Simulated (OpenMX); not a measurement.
Wanted: the native input for an OpenMX 3.8.5 run.

```yaml
Task: single point
Functional: PBE
Potentials_or_basis: OpenMX 2013 PBE set, O6.0-s2p2d1, Li8.0-s3p2, grid cutoff 400 Ry
k_mesh: 11 × 11 × 11
Occupations: fermi-dirac, width 0.05 eV
Spin: no spin polarisation
Mixing_scheme: rmm-diisk
SCF_threshold: 1e-08 Ha
Solver: band
Max_SCF_cycles: 100
```

The system is LiO.

```xyz
2
Lattice="2.5381 0.0000 0.0000 0.0000 2.5381 0.0000 0.0000 0.0000 2.5381" Properties=species:S:1:pos:R:3 pbc="T T T"
O    -0.0139    0.0230   -0.0007
Li    1.2201    1.2522    1.2749
```

The cell comes from a database or a generator and needn't be the stable form of this composition.

The cell isn't the ideal one: atoms moved at random, drawn with an rms of 0.05 Å.

These files were run (other wordings do the same):

LiO.dat

```
System.CurrrentDirectory             ./
System.Name                          LiO
DATA.PATH                            ./DFT_DATA13
level.of.stdout                      1
level.of.fileout                     1
Species.Number                       2
<Definition.of.Atomic.Species
  O   O6.0-s2p2d1            O_PBE13
  Li  Li8.0-s3p2             Li_PBE13
Definition.of.Atomic.Species>

Atoms.Number                         2
Atoms.SpeciesAndCoordinates.Unit     FRAC
<Atoms.SpeciesAndCoordinates
    1  O    -0.0054830000    0.0090780000   -0.0002920000   3.000  3.000
    2  Li    0.4806940000    0.4933580000    0.5023150000   1.500  1.500
Atoms.SpeciesAndCoordinates>

Atoms.UnitVectors.Unit               Ang
<Atoms.UnitVectors
     2.5381210000    0.0000000000    0.0000000000
     0.0000000000    2.5381210000    0.0000000000
     0.0000000000    0.0000000000    2.5381210000
Atoms.UnitVectors>

scf.XcType                           GGA-PBE
scf.SpinPolarization                 off
scf.ElectronicTemperature            580.226
scf.energycutoff                     400.0
scf.maxIter                          100
scf.EigenvalueSolver                 band
scf.Kgrid                            11 11 11
scf.Mixing.Type                      rmm-diisk
scf.Init.Mixing.Weight               0.05
scf.Min.Mixing.Weight                0.001
scf.Max.Mixing.Weight                0.3
scf.Mixing.History                   25
scf.Mixing.StartPulay                8
scf.criterion                        1.0e-8
scf.stress.tensor                    on
MD.Type                              nomd
```

Potentials or basis: OpenMX 2013 PBE set, O6.0-s2p2d1, Li8.0-s3p2, grid cutoff 400 Ry.

Launch:

```console
$ openmx LiO.dat -nt 1 > LiO.std
```

It gave:

The pressure is -3.9 GPa and the largest force is 0.052 eV/Å. The band gap on the k mesh is none (metal or under the smearing width). The mulliken charges are O -0.37; Li +0.37 e.

Caveat: Mulliken charges move with the basis; the basis of atomic orbitals isn't converged, which shifts pressures, moduli and gaps; an odd number of electrons without spin polarisation forces a metal; a magnetic or distorted state may lie lower.

Run time: 99 s on 1 thread of AMD EPYC 9R45 96-Core Processor (Zen 5), with other jobs on the host, peak memory 0.72 GiB.
